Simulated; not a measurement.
Space group Pca2_1 (No. 29). a = 5.294 Å, b = 5.069 Å, c = 5.101 Å, α = 90.00°, β = 90.00°, γ = 90.00°
```json
{"atom": "Hf", "site": "4a", "symmetry": "1", "x": "0.0326", "y": "0.2663", "z": "0.2400"}
{"atom": "O", "site": "4a", "symmetry": "1", "x": "0.3654", "y": "0.0676", "z": "0.3832"}
{"atom": "O", "site": "4a", "symmetry": "1", "x": "0.7292", "y": "0.4628", "z": "0.4899"}
```

Equation of state of this HfO2 structure (not necessarily the ground state), with shape and atoms relaxed at each volume where symmetry leaves them free. Method: DFT PBE, scalar-relativistic, plane waves, PAW.

Plane waves to 420 eV, a k mesh through Γ of 4×6×6 on the computed 12-atom cell and Gaussian smearing (0.02 eV); no spin polarisation.

```tsv
V (Å³/atom)	E − E(largest V) (meV/atom)	P (GPa)	gap on mesh (eV)
10.723	30.34	14.19	4.56
11.065	8.37	6.56	4.43
11.407	1.55	0.02	4.37
11.749	7.14	-4.88	4.39
12.092	0.00	6.62	4.83
```

Task: Does one Birch–Murnaghan curve describe these points?

Result: Not well: the fit leaves 1.41 meV/atom rms, which suggests a change of structure or state along the series.

Spin-orbit coupling is left out, which matters for the bands of heavy elements.

The gaps are read on the mesh, which can miss the band edges, so they can be too wide.

This form isn't the usual stable structure of the compound.

Wall times with 12 atoms in the input, where recorded: PBE cell relaxation, 2.1 min on 2 threads of Intel Xeon Platinum 8488C (Sapphire Rapids); PBE fixed-volume relaxation (3 runs), 5.3 to 5.7 min each on 2 threads of Intel Xeon at 2.5 GHz (Skylake/Cascade Lake). This isn't a like-for-like benchmark. The hosts were shared, so the times are rough. The program was a development build.
